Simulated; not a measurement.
The system is ReSe2.

```
Re Se
1.0
     6.60650    0.00000    0.00000
    -3.25054    5.88107    0.00000
    -1.73319   -1.20207    6.38798
Re Se
4 8
Direct
  0.25260 0.69730 0.50570
  0.74740 0.30270 0.49430
  0.69620 0.69800 0.50630
  0.30380 0.30200 0.49370
  0.01070 0.87790 0.29110
  0.98930 0.12210 0.70890
  0.01700 0.63800 0.77800
  0.98300 0.36200 0.22200
  0.51250 0.64000 0.77720
  0.48750 0.36000 0.22280
  0.51070 0.87790 0.29110
  0.48930 0.12210 0.70890
```

```yaml
Program: an electronic-structure code
Task: relaxation of cell and atoms
Functional: RPBE
Dispersion: D3(BJ)
Potentials_or_basis: built-in PAW
Cutoff: "420 eV (not typed: the program's choice for these potentials)"
k_mesh: 5 × 5 × 4
Occupations: fermi-dirac, width 0.05 eV
Spin: no spin polarisation
```

At the start: volume 20.68 Å³/atom.

Task: Where does the relaxation end?

Result: It ends after 19 steps and the volume is 16.40 Å³/atom (-20.7 %); space group P-1 (No. 2, to 0.05 Å).

The path:
```tsv
step	energy change (eV)	largest force (eV/Å)	volume (Å³)
1	0.0000	2.6273	248.19
2	-2.1833	1.3688	224.89
3	-2.9308	0.6938	209.30
4	-3.1035	0.3216	199.36
5	-3.1308	0.3094	201.65
6	-3.1446	0.1329	203.28
7	-3.1545	0.1159	202.86
8	-3.1562	0.0551	202.79
9	-3.1572	0.0505	202.83
10	-3.1657	0.0875	203.05
11	-3.2023	0.5110	202.05
12	-3.3354	0.2364	199.05
13	-3.3975	0.3567	197.53
14	-3.4104	0.0430	196.95
15	-3.4109	0.0187	196.91
16	-3.4110	0.0046	196.90
17	-3.4011	0.0046	196.90
18	-3.4011	0.0010	196.85
19	-3.4011	0.0010	196.85
```

Final structure:
```
Re Se
1.0
     6.39107   -0.08241    0.05353
    -3.21791    5.65965   -0.79970
    -1.60992   -1.96692    5.74225
Re Se
4 8
Direct
  0.25771 0.69026 0.52169
  0.74229 0.30974 0.47831
  0.70491 0.71837 0.50979
  0.29509 0.28163 0.49021
  0.97926 0.78834 0.27698
  0.02074 0.21166 0.72302
  0.06805 0.75084 0.81095
  0.93195 0.24916 0.18905
  0.58053 0.70920 0.84765
  0.41947 0.29080 0.15235
  0.45105 0.81228 0.24474
  0.54895 0.18772 0.75526
```

Caveat: the volume moved by over 15 %; the plane-wave basis is chosen anew once the cell has moved, so the energies of steps on either side of that aren't comparable; the volume moved by -21 % from the deposited cell, more than functionals usually miss; the PAW data sets come from PBE, with cores solved anew for the run's functional, which leaves a small shift of forces and pressure.

Cost: the RPBE+D3(BJ) cell relaxation behind this (12 atoms in its input) took 15 min on 4 threads of Intel Xeon at 2.5 GHz (Skylake/Cascade Lake), with a peak memory of 1.5 GiB. Command: `dft run input.yaml --threads 4 --pin off --max-ram 11264MiB --backend cpu --events-out ev --progress --plain --runs-dir out`. The host was shared, so the time is rough. The program was a development build.
